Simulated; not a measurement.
# How the vibrations of InSb change with volume

Theory: DFT PBE, scalar-relativistic, plane waves, PAW. Plane waves to 420 eV; Γ-centred k mesh 12×12×12; Fermi-Dirac smearing of 0.15 eV. No spin polarisation. Phonons by linear response, acoustic sum rule imposed.

The cell, relaxed at this level:
```cif
data_structure
_symmetry_space_group_name_H-M 'F-43m'
_symmetry_Int_Tables_number 216
_cell_length_a 6.6371
_cell_length_b 6.6371
_cell_length_c 6.6371
_cell_angle_alpha 90.000
_cell_angle_beta 90.000
_cell_angle_gamma 90.000
_cell_volume 292.38
loop_
_atom_site_label
_atom_site_type_symbol
_atom_site_symmetry_multiplicity
_atom_site_Wyckoff_symbol
_atom_site_fract_x
_atom_site_fract_y
_atom_site_fract_z
_atom_site_occupancy
In1 In 4 a 0.00000 0.00000 0.00000 1
Sb1 Sb 4 d 0.25000 0.25000 0.75000 1
```

Without a gap, frequencies depend on the k mesh and the smearing, soft modes most.

Cells at 0.98 and 1.02 times the equilibrium volume were relaxed in shape and atoms as far as symmetry leaves them free; γ = −d ln ν / d ln V, modes matched by rank.

(1) Give the optical frequencies at Γ (cm⁻¹) at the three volumes and the mode Grüneisen parameters.

(2) What pressures hold the two strained cells, and what bulk modulus follows?

## Answers

(1)
| 0.98 V | V | 1.02 V | γ | degeneracy |
| --- | --- | --- | --- | --- |
| 168 | 163 | 159 | 1.42 | 3 |

(2) 0.77 GPa at 0.98 V and -0.69 GPa at 1.02 V, so B = −dP/d ln V ≈ 36 GPa.

The bands only touch here, so at this level the crystal is a zero-gap semiconductor or semimetal, not an ordinary metal; spin–orbit coupling, left out, can open or move such a gap.

Wall-clock times, where recorded: PBE single point (2 runs, 2 atoms), 4 to 5.6 s each on one thread of Intel Xeon 6975P-C (Granite Rapids); PBE phonon run (3 runs), 37 to 41 s each on one thread of Intel Xeon 6975P-C (Granite Rapids); PBE cell relaxation (2 atoms), 40 s on one thread of AMD EPYC 7R43 (Zen 3). This isn't a like-for-like benchmark. The hosts were shared, so the times are rough. The program was a development build.
